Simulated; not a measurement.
# ¹³⁹La fingerprints of the forms of LaF3

The numbers come from a DFT calculation (PBE, plane waves and PAW, scalar-relativistic, 420 eV cutoff). Q(¹³⁹La) = 206.0 mb, I = 7/2. The cells come from the COD, with the atoms relaxed (PBE, cell held). Calculated pressures reach 3 GPa in size in them. Spin–orbit coupling is left out, which moves gradients at and beside heavy atoms (La) by some per cent and at some sites by far more.

Problem. Rank the structures by their largest ¹³⁹La |C_Q|, smallest first.
A.
LaF3
```cif
data_LaF3
_symmetry_space_group_name_H-M 'P6_3/mmc'
_symmetry_Int_Tables_number 194
_cell_length_a 4.1480
_cell_length_b 4.1480
_cell_length_c 7.3540
_cell_angle_alpha 90.000
_cell_angle_beta 90.000
_cell_angle_gamma 120.000
loop_
_atom_site_label
_atom_site_type_symbol
_atom_site_symmetry_multiplicity
_atom_site_Wyckoff_symbol
_atom_site_fract_x
_atom_site_fract_y
_atom_site_fract_z
La La 2 c 0.3333 0.6667 0.2500
F3 F 2 b 0.0000 0.0000 0.2500
F5 F 4 f 0.3333 0.6667 0.5793
```
B.
LaF3
Space group P-3c1 (No. 165); a = 7.1900, c = 7.3670 Å, γ = 120.00°.

```csv
site,Wyckoff,site symmetry,x,y,z
La,6f,.2.,0.6576,0.0000,0.2500
F7,12g,1,0.3693,0.0591,0.0804
F19,4d,3..,0.3333,0.6667,0.1828
F23,2a,32.,0.0000,0.0000,0.2500
```
C.
LaF3
```cif
data_LaF3
_symmetry_space_group_name_H-M 'P6_322'
_symmetry_Int_Tables_number 182
_cell_length_a 7.1760
_cell_length_b 7.1760
_cell_length_c 7.3440
_cell_angle_alpha 90.000
_cell_angle_beta 90.000
_cell_angle_gamma 120.000
loop_
_atom_site_label
_atom_site_type_symbol
_atom_site_symmetry_multiplicity
_atom_site_Wyckoff_symbol
_atom_site_fract_x
_atom_site_fract_y
_atom_site_fract_z
La La 6 g 0.3279 0.3279 0.0000
F7 F 12 i 0.3448 0.0008 0.1659
F19 F 4 f 0.3333 0.6667 0.0018
F23 F 2 b 0.0000 0.0000 0.2500
```

Solution. A (11.0 MHz), B (19.2 MHz), C (65.0 MHz).

Cost: 3 timed runs behind this (inputs of 8 to 24 atoms) needed 14 s to 3.5 min of wall time each, on one thread of various Arm Neoverse and Intel Xeon processors. Launch command: `dft run input.yaml --threads 1 --pin off --max-ram 3072MiB --backend cpu --events-out ev --progress --plain --runs-dir out`. The hosts were shared, and the program was a development build.
